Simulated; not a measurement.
# EuZn2Sb2 (P-3m1): a series of runs, part 2 of 3

## (3) Single point, PBE, collinear spin, ferromagnetic start

Contents of input.yaml:

```yaml
crystal:
  lattice:
    - [4.5108652591, 0.0, 0.0]
    - [-2.2554326296, 3.9065239075, 0.0]
    - [0.0, 0.0, 7.52254615]
  atoms:
    - { symbol: Eu, position: [0.0, 0.0, 0.0], spin: 1.8 }
    - { symbol: Sb, position: [0.3333333333, 0.6666666667, 0.26742567] }
    - { symbol: Sb, position: [0.6666666667, 0.3333333333, 0.73257433] }
    - { symbol: Zn, position: [0.3333333333, 0.6666666667, 0.63849701] }
    - { symbol: Zn, position: [0.6666666667, 0.3333333333, 0.36150299] }
hamiltonian:
  xc: pbe
  pseudopotentials: { kind: paw }
magnetization:
  spin_polarized: true
  initial_magnetization: 1.8
  spin_locking: { lock_magnetization: hard }
kpoints:
  mp_grid: { grid: [6, 6, 3] }
scf:
  occupations: { method: fermi_dirac, width: 0.05 }
  lower_state_search: "off"
output:
  forces: true
  stress: true
  eigenvalues: true
```

Potentials or basis: built-in PAW.

Launch:

```console
dft run input.yaml --threads 2 --pin off --max-ram 5632MiB --backend cpu --events-out ev --progress --plain --runs-dir out
```

Standard output:

```text
Warning: output.stress: scf.convergence.dr2_threshold = 1e-7 eV (the SCF's general default) is looser than the 5e-10 eV advised for a printed stress (1e-10 eV for each atom of the cell: 5). What an SCF threshold leaves in a stress goes as its square root, and in the free energy as the threshold itself, and one threshold admits the most on a small cell: of the crystals measured, under no hybrid functional and no lock of the moments, on runs that ended without the residual-converged pass, on stresses that held no estimate of that error, the worst erred by over 100 MPa in a component at 1e-7 eV an atom and by under 5 at 1e-10. Set scf.convergence.dr2_threshold to 5e-10 eV or tighter. The threshold is an SCF's pass mark: one that does not reach it within its budget of iterations ends unconverged, or closes short of it on a stop that the run arms, and scf.convergence.dr2_threshold's page says what that costs each kind of run
Warning: RAYON_NUM_THREADS=2 ignored (pool sized by the plan → 2); use --threads N
Engine: dft, aarch64-unknown-linux-gnu
Pseudopotentials: kind: paw
Pseudopotential: Eu, paw, valence charge 17, recommended cutoff 420 eV (normal), Eu.paw
Pseudopotential: Sb, paw, valence charge 15, recommended cutoff 420 eV (normal), Sb.paw
Pseudopotential: Zn, paw, valence charge 12, recommended cutoff 420 eV (normal), Zn.paw
Functional definition: PBE
  parameter kappa = 0.804
  parameter beta = 0.06672455060314922
  exchange = pbe_x(kappa = kappa, mu = beta*pi^2/3)
  correlation = pbe_c(beta = beta)
Crystal: 5 atoms, lattice volume = 132.561 Å³
Basis set: ecut = 420 eV, 2575 PW (Γ), exchange–correlation on 64×64×108 points (8 copies of the dense FFT grid, shifted against one another)
Bands: 44, of which v1, the nominal top of the filled ones, is band 36 counted from 1 (35 counted from 0)
Symmetry: 12 space group operations
Space group: P-3m1 (ITA 164), of the structure as read, at distance tolerance 5.1e-5 Å
Magnetic group: BNS 164.85 (UNI 1315), of the structure as read, at distance tolerance 5.1e-5 Å
k-points: 17 of 108
Non-local potential: Eu, projectors of the file, l = 0: 3, l = 1: 2, l = 2: 2, l = 3: 3
Non-local potential: Sb, projectors of the file, l = 0: 2, l = 1: 2, l = 2: 2, l = 3: 2
Non-local potential: Zn, projectors of the file, l = 0: 2, l = 1: 2, l = 2: 3, l = 3: 1
PAW form: soft (Blöchl's): semilocal exchange-correlation on the pseudo side does not see the compensation charge
PAW one-centre angular grid: Eu, 590 points (default); XC on 64 Gauss nodes
PAW one-centre angular grid: Sb, 590 points (default); XC on 64 Gauss nodes
PAW one-centre angular grid: Zn, 590 points (default); XC on 64 Gauss nodes
Initial density: superposition of atomic densities (chi_scale 0.1, normalization cell)
Starting moments: Σ|m| = 1.8 μB on 1 of 5 sites
Initial wavefunctions: pseudopotential atomic-orbital guess
Functional: x = pbe(κ = 0.804, μ = 0.2195149727645171), c = pbe(β = 0.06672455060314922)
SCF iter   1: F=—  HF=-28371.275741 eV  |F-HF|=—  |Δ(HF+E_count)|=         —  Δρ=1.64e-1 (↑1.64e-1 ↓3.10e-2)  dr2=5.98e1  dr2_m=6.19e0  M=1.800 μB ∫|m|=3.299 μB  β_m=0.30  ethr=3.10e-3  ⟨swp⟩=6.9  Hψ=6085  notcnv=0
[... 29 lines left out ...]
SCF iter  29: F=—  HF=-28371.364222 eV  |F-HF|=—  |Δ(HF+E_count)|=   1.48e-5  Δρ=2.49e-5 (↑2.49e-5 ↓2.38e-5)  dr2=2.72e-7  dr2_m=6.50e-7  M=1.800 μB ∫|m|=3.663 μB  β_m=0.55  ethr=1.15e-9  ⟨swp⟩=3.1  Hψ=3557  notcnv=0  defer=25
SCF iter  30: F=—  HF=-28371.364232 eV  |F-HF|=—  |Δ(HF+E_count)|=   9.19e-6  Δρ=1.70e-5 (↑1.70e-5 ↓1.07e-5)  dr2=1.13e-7  dr2_m=2.15e-7  M=1.800 μB ∫|m|=3.664 μB  β_m=0.77  ethr=3.82e-10  ⟨swp⟩=3.2  Hψ=3921  notcnv=0  defer=25
SCF iter  31: F=—  HF=-28371.364234 eV  |F-HF|=—  |Δ(HF+E_count)|=   2.43e-6  Δρ=9.01e-6 (↑9.01e-6 ↓4.72e-6)  dr2=6.35e-8  dr2_m=5.19e-8  M=1.800 μB ∫|m|=3.665 μB  β_m=0.89  ethr=1.41e-10  ⟨swp⟩=10.7  Hψ=8642  notcnv=0
iter 32 met the thresholds in force, and the SCF goes on: an eigenvalue changes by 1.12 meV, over its tolerance of 0.50 meV (output.eigenvalues, Limitations)
SCF iter  32: F=-28371.364235 eV  HF=-28371.364235 eV  |F-HF|=1.36e-8  |Δ(HF+E_count)|=   6.40e-7  Δρ=2.82e-6 (↑2.82e-6 ↓2.22e-6)  dr2=3.49e-8  dr2_m=1.93e-9  M=1.800 μB ∫|m|=3.666 μB  β_m=0.94  ethr=8.95e-11  ⟨swp⟩=6.8  Hψ=7213  notcnv=0
SCF iter  33: F=-28371.364235 eV  HF=-28371.364235 eV  |F-HF|=3.45e-9  |Δ(HF+E_count)|=   1.03e-7  Δρ=2.60e-6 (↑1.86e-6 ↓2.60e-6)  dr2=1.96e-8  dr2_m=3.27e-9  M=1.800 μB ∫|m|=3.666 μB  ethr=4.91e-11  ⟨swp⟩=2.5  Hψ=6471  notcnv=0
SCF 1 converged in 33 iterations: F = -28371.364235 eV  dr2 = 1.96e-8
SCF converged after 33 iterations
Stability checked in part: among states of this total moment the steps that led to this state did not find it unstable. No probe was made; neither looks for a lower state of another moment (fixed_total_moment; see scf.lower_state_search)
an eigenvalue changed by more than its tolerance at an iteration that met the thresholds in force, so the SCF went on 1 time: the last check found none over its tolerance
Magnetization: 1.8000 μB (36.4000 up, 34.6000 down)
Absolute magnetization: 4.2820 μB (∫|ρ↑−ρ↓|, with the PAW one-centre terms)
Spin contamination: 2.7874 ħ² per cell (⟨S²⟩ above its minimum at these occupations)
Per-site moments (μB) at R_I (Å): [(2.5791865376556458, 1.3574735308960126), (-0.06743413319309949, 1.113251512646782), (-0.06743413319309911, 1.113251512646782), (-0.07378654258297827, 1.113251512646782), (-0.073786542582978, 1.113251512646782)]
Free energy (F): -28371.364235 eV
Harris-Foulkes:  -28371.364235 eV  (|F-HF|=3.45e-9)
Internal energy: -28371.317722 eV  (E = F + TS)
E sigma→0 (E₀):  -28371.340978 eV
Entropy (-TS):   -0.046513 eV (-9.303 meV/atom)
Fermi energy:    9.854924 (↑ 9.032615, ↓ 10.677233) eV
--- Per-component energies (eV) ---
  E_band       = -305.927604
  E_kinetic    = 1034.811972
  E_local      = -8821.741707  (includes V_loc(G=0)·N_el)
  E_nonlocal   = 2410.012146
  E_hartree    = 3782.472306
  E_xc         = -731.904125
  E_vxc        = -503.693956  (∫ρ·V_xc dr)
  E_paw        = -19183.775589  (= ΣΔE_a)
  E_vpaw       = -1990.253588  (= ΣTr[D̂ρ^β])
  E_aug_tail   = -0.000714  (compensation charges beyond the density's cutoff)
  E_ewald      = -6861.192012
  E_smearing   = -0.046513  (= −TS)
  E_closure    = 0.000000  (closes the sum)
  Σ components = -28371.364235   (vs F -28371.364235, Δ=0.00e0)
--- Forces (eV/Å), atoms counted from 1 ---
  atom   1  Eu    -0.00000000    -0.00000000     0.00000000
  atom   2  Sb     0.00000000     0.00000000    -0.20615640
  atom   3  Sb    -0.00000000    -0.00000000     0.20615640
  atom   4  Zn     0.00000000     0.00000000     0.09296167
  atom   5  Zn    -0.00000000    -0.00000000    -0.09296167
  max |Σ_I F_I| component: 3.70e-17 eV/Å
--- Stress (GPa, compression-positive) ---
        0.832753       0.000000       0.000000
        0.000000       0.832753      -0.000000
       -0.000000       0.000000      -1.483114
  P = ⅓ Tr σ = 0.0608 GPa (0.608 kbar)
--- Band table (eV; the first three rows and the last of 34) ---
  k-point 0 ↑: bands = ["-31.6786", "-18.9346", "-18.9346", "-18.9341", "-18.9341", "-18.9067", "-18.9065", "-18.9065", "-18.9063", "-18.9053", "-18.9053", "-10.6220", "-10.6220", "-10.1962", "-1.0477", "0.1055", "2.2638", "2.2638", "2.3012", "2.3012", "2.4259", "2.4259", "2.4908", "2.5604", "2.5604", "2.5857", "4.8363", "8.2481", "8.2481", "8.4556", "8.6434", "8.6434", "8.7045", "8.8663", "9.5417", "9.7774", "9.7774", "10.1607", "10.7139", "10.7139", "10.8024", "11.2382", "11.5578", "11.5578"]
  k-point 1 ↑: bands = ["-31.6786", "-18.9352", "-18.9352", "-18.9335", "-18.9335", "-18.9066", "-18.9064", "-18.9062", "-18.9062", "-18.9056", "-18.9056", "-10.6220", "-10.6220", "-10.1966", "-0.8609", "-0.1660", "2.2602", "2.2602", "2.3043", "2.3043", "2.4283", "2.4283", "2.4380", "2.5004", "2.5579", "2.5579", "5.6577", "7.9971", "8.4163", "8.4163", "8.6861", "8.6861", "8.7045", "8.7501", "8.8992", "9.3406", "9.3406", "9.5493", "10.5842", "10.5842", "11.2425", "11.5259", "11.5259", "12.4531"]
  k-point 2 ↑: bands = ["-31.6779", "-18.9349", "-18.9343", "-18.9339", "-18.9333", "-18.9067", "-18.9066", "-18.9063", "-18.9059", "-18.9053", "-18.9050", "-10.6465", "-10.6273", "-10.1885", "-0.8411", "0.1737", "2.2702", "2.2822", "2.3204", "2.3249", "2.4056", "2.4197", "2.4898", "2.5297", "2.5579", "2.6436", "5.1213", "6.7447", "7.8540", "8.0322", "8.4754", "8.6137", "8.7089", "8.8352", "8.9065", "9.2348", "9.4110", "10.4689", "10.5953", "10.7338", "11.2025", "11.6092", "12.1162", "12.2679"]
  k-point 16 ↓: bands = ["-30.5120", "-18.9522", "-18.9515", "-18.9515", "-18.9498", "-18.9274", "-18.9274", "-18.9251", "-18.9242", "-18.9242", "-18.9232", "-9.8935", "-9.6129", "-9.6129", "0.1710", "0.1710", "2.3280", "2.3439", "2.3510", "2.3510", "2.3725", "2.4042", "2.4042", "2.4784", "2.7006", "2.7006", "4.5818", "4.5818", "5.9060", "6.9237", "7.7109", "7.7109", "9.8944", "9.8944", "11.2608", "11.2608", "11.2711", "11.3339", "11.6925", "11.6925", "11.9998", "12.6242", "13.4150", "13.4671"]
```

It took 27 s on 2 threads of Arm Neoverse V2, shared host; peak memory 0.53 GiB.

Results:

```
Free energy     : -28371.3642 eV
Pressure        : 0.1 GPa
Largest force   : 0.206 eV/Å
Net moment      : 1.80 μB per cell
Absolute moment : 4.28 μB per cell
Site moments    : Eu +2.58; Sb -0.07; Zn -0.07 μB
```

Forces in eV/Å, atoms in the order of the input:
```
Eu   0.000  0.000  0.000
Sb   0.000  0.000 -0.206
Sb   0.000  0.000  0.206
Zn   0.000  0.000  0.093
Zn   0.000  0.000 -0.093
```

Caveat: spin-orbit coupling is left out, which moves the levels of the heavy elements; the total moment is fixed, so each spin has its own Fermi level; a cell with one magnetic atom can't hold antiferromagnetic order, which such compounds often take; without U or exact exchange the f levels are misplaced, which can close gaps and shift moments and volumes; the thresholds are loose for stress.

## (4) Single point, PBE, collinear spin, ferromagnetic start

Edit input.yaml of step 3 so:

```diff
@@ -6,3 +6,3 @@
   atoms:
-    - { symbol: Eu, position: [0.0, 0.0, 0.0], spin: 1.8 }
+    - { symbol: Eu, position: [0.0, 0.0, 0.0], spin: 3.5 }
     - { symbol: Sb, position: [0.3333333333, 0.6666666667, 0.26742567] }
@@ -16,3 +16,3 @@
   spin_polarized: true
-  initial_magnetization: 1.8
+  initial_magnetization: 3.5
   spin_locking: { lock_magnetization: hard }
```

Potentials or basis: built-in PAW.

Launch:

```console
dft run input.yaml --threads 2 --pin off --max-ram 5632MiB --backend cpu --events-out ev --progress --plain --runs-dir out
```

Standard output:

```text
Warning: output.stress: scf.convergence.dr2_threshold = 1e-7 eV (the SCF's general default) is looser than the 5e-10 eV advised for a printed stress (1e-10 eV for each atom of the cell: 5). What an SCF threshold leaves in a stress goes as its square root, and in the free energy as the threshold itself, and one threshold admits the most on a small cell: of the crystals measured, under no hybrid functional and no lock of the moments, on runs that ended without the residual-converged pass, on stresses that held no estimate of that error, the worst erred by over 100 MPa in a component at 1e-7 eV an atom and by under 5 at 1e-10. Set scf.convergence.dr2_threshold to 5e-10 eV or tighter. The threshold is an SCF's pass mark: one that does not reach it within its budget of iterations ends unconverged, or closes short of it on a stop that the run arms, and scf.convergence.dr2_threshold's page says what that costs each kind of run
Warning: RAYON_NUM_THREADS=2 ignored (pool sized by the plan → 2); use --threads N
Engine: dft, aarch64-unknown-linux-gnu
Pseudopotentials: kind: paw
Pseudopotential: Eu, paw, valence charge 17, recommended cutoff 420 eV (normal), Eu.paw
Pseudopotential: Sb, paw, valence charge 15, recommended cutoff 420 eV (normal), Sb.paw
Pseudopotential: Zn, paw, valence charge 12, recommended cutoff 420 eV (normal), Zn.paw
Functional definition: PBE
  parameter kappa = 0.804
  parameter beta = 0.06672455060314922
  exchange = pbe_x(kappa = kappa, mu = beta*pi^2/3)
  correlation = pbe_c(beta = beta)
Crystal: 5 atoms, lattice volume = 132.561 Å³
Basis set: ecut = 420 eV, 2575 PW (Γ), exchange–correlation on 64×64×108 points (8 copies of the dense FFT grid, shifted against one another)
Bands: 45, of which v1, the nominal top of the filled ones, is band 36 counted from 1 (35 counted from 0)
Symmetry: 12 space group operations
Space group: P-3m1 (ITA 164), of the structure as read, at distance tolerance 5.1e-5 Å
Magnetic group: BNS 164.85 (UNI 1315), of the structure as read, at distance tolerance 5.1e-5 Å
k-points: 17 of 108
Non-local potential: Eu, projectors of the file, l = 0: 3, l = 1: 2, l = 2: 2, l = 3: 3
Non-local potential: Sb, projectors of the file, l = 0: 2, l = 1: 2, l = 2: 2, l = 3: 2
Non-local potential: Zn, projectors of the file, l = 0: 2, l = 1: 2, l = 2: 3, l = 3: 1
PAW form: soft (Blöchl's): semilocal exchange-correlation on the pseudo side does not see the compensation charge
PAW one-centre angular grid: Eu, 590 points (default); XC on 64 Gauss nodes
PAW one-centre angular grid: Sb, 590 points (default); XC on 64 Gauss nodes
PAW one-centre angular grid: Zn, 590 points (default); XC on 64 Gauss nodes
Initial density: superposition of atomic densities (chi_scale 0.1, normalization cell)
Starting moments: Σ|m| = 3.5 μB on 1 of 5 sites
Initial wavefunctions: pseudopotential atomic-orbital guess
Functional: x = pbe(κ = 0.804, μ = 0.2195149727645171), c = pbe(β = 0.06672455060314922)
SCF iter   1: F=—  HF=-28372.457030 eV  |F-HF|=—  |Δ(HF+E_count)|=         —  Δρ=2.18e-1 (↑2.18e-1 ↓4.26e-2)  dr2=5.99e1  dr2_m=1.90e1  M=3.500 μB ∫|m|=5.785 μB  β_m=0.30  ethr=3.10e-3  ⟨swp⟩=6.5  Hψ=6202  notcnv=0
preconditioner: auto → Kerker (q_TF=auto, 2.459 Å⁻¹)  [metal: Δε(μ)=0.007 eV  Ē_g=8.095 eV  σ=0.050 eV  W_gap=0.04  n_scr=34 (ndim 8)  ℏωp=22.6 eV  f_vac=0.016  D(μ)=27.02/eV (n_scr^D=536)]
spin=Collinear: Kerker preconditioning applied to the charge; magnetization (m = ρ↑ − ρ↓) channel mixes plain (no charge-response kernel on spin).
SCF iter   2: F=—  HF=-28389.999723 eV  |F-HF|=—  |Δ(HF+E_count)|=    1.75e1  Δρ=3.59e-1 (↑3.59e-1 ↓1.79e-1)  dr2=3.94e2  dr2_m=1.02e1  M=3.500 μB ∫|m|=3.500 μB  β_m=0.15  ethr=3.10e-3  ⟨swp⟩=7.9  Hψ=4301  notcnv=0  defer=58  recentre
[... 22 lines left out ...]
SCF iter  25: F=—  HF=-28372.643666 eV  |F-HF|=—  |Δ(HF+E_count)|=   1.02e-8  Δρ=1.17e-5 (↑1.17e-5 ↓1.20e-6)  dr2=2.45e-7  dr2_m=4.10e-8  M=3.500 μB ∫|m|=8.807 μB  β_m=0.60  ethr=1.31e-9  ⟨swp⟩=1.0  Hψ=1484  notcnv=0  defer=45
SCF iter  26: F=—  HF=-28372.643666 eV  |F-HF|=—  |Δ(HF+E_count)|=   6.48e-9  Δρ=7.51e-6 (↑7.51e-6 ↓5.31e-7)  dr2=1.02e-7  dr2_m=1.63e-8  M=3.500 μB ∫|m|=8.807 μB  β_m=0.67  ethr=3.45e-10  ⟨swp⟩=1.0  Hψ=1484  notcnv=0  defer=45
SCF iter  27: F=-28372.643666 eV  HF=-28372.643666 eV  |F-HF|=1.34e-8  |Δ(HF+E_count)|=  3.67e-10  Δρ=2.68e-6 (↑2.68e-6 ↓2.78e-7)  dr2=1.42e-8  dr2_m=2.04e-9  M=3.500 μB ∫|m|=8.807 μB  ethr=1.41e-10  ⟨swp⟩=8.9  Hψ=5091  notcnv=0
SCF 1 converged in 27 iterations: F = -28372.643666 eV  dr2 = 1.42e-8
SCF converged after 27 iterations
Stability checked in part: among states of this total moment the steps that led to this state did not find it unstable. No probe was made; neither looks for a lower state of another moment (fixed_total_moment; see scf.lower_state_search)
Magnetization: 3.5000 μB (37.2500 up, 33.7500 down)
Absolute magnetization: 8.8079 μB (∫|ρ↑−ρ↓|, with the PAW one-centre terms)
Spin contamination: 2.8212 ħ² per cell (⟨S²⟩ above its minimum at these occupations)
Per-site moments (μB) at R_I (Å): [(6.086871163925703, 1.3574735308960126), (-0.26540998563929935, 1.113251512646782), (-0.26540998563929896, 1.113251512646782), (-0.20372295786092046, 1.113251512646782), (-0.20372295786092065, 1.113251512646782)]
Free energy (F): -28372.643666 eV
Harris-Foulkes:  -28372.643666 eV  (|F-HF|=1.34e-8)
Internal energy: -28372.579477 eV  (E = F + TS)
E sigma→0 (E₀):  -28372.611572 eV
Entropy (-TS):   -0.064189 eV (-12.838 meV/atom)
Fermi energy:    9.735739 (↑ 8.350091, ↓ 11.121386) eV
--- Per-component energies (eV) ---
  E_band       = -315.192257
  E_kinetic    = 1035.238519
  E_local      = -8810.104695  (includes V_loc(G=0)·N_el)
  E_nonlocal   = 2405.361076
  E_hartree    = 3772.643230
  E_xc         = -732.595667
  E_vxc        = -504.518760  (∫ρ·V_xc dr)
  E_paw        = -19181.929216  (= ΣΔE_a)
  E_vpaw       = -1986.458498  (= ΣTr[D̂ρ^β])
  E_aug_tail   = -0.000712  (compensation charges beyond the density's cutoff)
  E_ewald      = -6861.192012
  E_smearing   = -0.064189  (= −TS)
  E_closure    = 0.000000  (closes the sum)
  Σ components = -28372.643666   (vs F -28372.643666, Δ=0.00e0)
--- Forces (eV/Å), atoms counted from 1 ---
  atom   1  Eu     0.00000000     0.00000000     0.00000000
  atom   2  Sb     0.00000000     0.00000000    -0.13604237
  atom   3  Sb    -0.00000000    -0.00000000     0.13604237
  atom   4  Zn     0.00000000     0.00000000     0.17968348
  atom   5  Zn    -0.00000000    -0.00000000    -0.17968348
  max |Σ_I F_I| component: 1.73e-17 eV/Å
--- Stress (GPa, compression-positive) ---
        2.630571       0.000000      -0.000000
        0.000000       2.630571      -0.000000
       -0.000000      -0.000000       0.800522
  P = ⅓ Tr σ = 2.0206 GPa (20.206 kbar)
--- Band table (eV; the first three rows and the last of 34) ---
  k-point 0 ↑: bands = ["-32.3710", "-19.1951", "-19.1951", "-19.1939", "-19.1939", "-19.1797", "-19.1794", "-19.1728", "-19.1728", "-19.1724", "-19.1724", "-10.9926", "-10.9216", "-10.9216", "-0.9963", "0.1091", "2.3472", "2.3472", "2.3847", "2.3847", "2.5128", "2.5128", "2.5880", "2.6459", "2.6459", "2.6729", "5.0075", "8.0197", "8.0378", "8.0378", "8.1423", "8.1423", "8.1450", "8.1669", "8.3324", "8.3324", "9.6262", "9.9875", "9.9875", "10.1708", "10.9121", "11.2821", "11.5631", "11.5631", "12.3445"]
  k-point 1 ↑: bands = ["-32.3710", "-19.1957", "-19.1957", "-19.1933", "-19.1933", "-19.1796", "-19.1794", "-19.1728", "-19.1728", "-19.1724", "-19.1724", "-10.9929", "-10.9216", "-10.9216", "-0.8216", "-0.1428", "2.3438", "2.3438", "2.3878", "2.3878", "2.5151", "2.5151", "2.5396", "2.5972", "2.6435", "2.6435", "5.7762", "7.9433", "7.9961", "7.9961", "8.1401", "8.1428", "8.1428", "8.1669", "8.4845", "8.6247", "8.6247", "9.4099", "9.4099", "9.6470", "11.3269", "11.5784", "11.5784", "12.4397", "12.9770"]
  k-point 2 ↑: bands = ["-32.3704", "-19.1955", "-19.1951", "-19.1938", "-19.1933", "-19.1793", "-19.1790", "-19.1730", "-19.1726", "-19.1724", "-19.1720", "-10.9865", "-10.9435", "-10.9263", "-0.7944", "0.1785", "2.3547", "2.3656", "2.4049", "2.4087", "2.4942", "2.5063", "2.5862", "2.6160", "2.6432", "2.7279", "5.2844", "6.8461", "7.7573", "7.9696", "8.0496", "8.0681", "8.1428", "8.1471", "8.1589", "8.2982", "8.4112", "9.2995", "9.4397", "10.7611", "11.2637", "11.7085", "12.2506", "12.3331", "12.4640"]
  k-point 16 ↓: bands = ["-29.6229", "-19.2670", "-19.2664", "-19.2664", "-19.2637", "-19.2583", "-19.2583", "-19.2434", "-19.2431", "-19.2431", "-19.2424", "-9.1012", "-9.1012", "-9.0762", "-0.1096", "-0.1096", "2.3536", "2.3614", "2.3700", "2.3700", "2.3881", "2.4224", "2.4224", "2.5035", "2.6901", "2.6901", "4.4129", "4.4129", "5.6991", "6.7146", "7.4770", "7.4770", "11.0177", "11.0177", "12.0909", "12.3952", "12.3952", "12.5322", "12.6526", "12.6526", "12.6913", "12.9999", "13.3918", "13.5055", "13.5055"]
```

Run time: 19 s. Hardware: 2 threads of Arm Neoverse V2, shared host; peak memory 0.53 GiB.

What came out:

```
Free energy     : -28372.6437 eV
Pressure        : 2.0 GPa
Largest force   : 0.180 eV/Å
Net moment      : 3.50 μB per cell
Absolute moment : 8.81 μB per cell
Site moments    : Eu +6.09; Sb -0.27; Zn -0.20 μB
```

Forces on the atoms (eV/Å):
```
Eu   0.000  0.000  0.000
Sb   0.000  0.000 -0.136
Sb   0.000  0.000  0.136
Zn   0.000  0.000  0.180
Zn   0.000  0.000 -0.180
```

Caveat: spin-orbit coupling is left out, which moves the levels of the heavy elements; the total moment is fixed, so each spin has its own Fermi level; a cell with one magnetic atom can't hold antiferromagnetic order, which such compounds often take; without U or exact exchange the f levels are misplaced, which can close gaps and shift moments and volumes; the thresholds are loose for stress. The state reached can hang on the start; a lower one may exist.

(Part 2 of 3 ends here.)
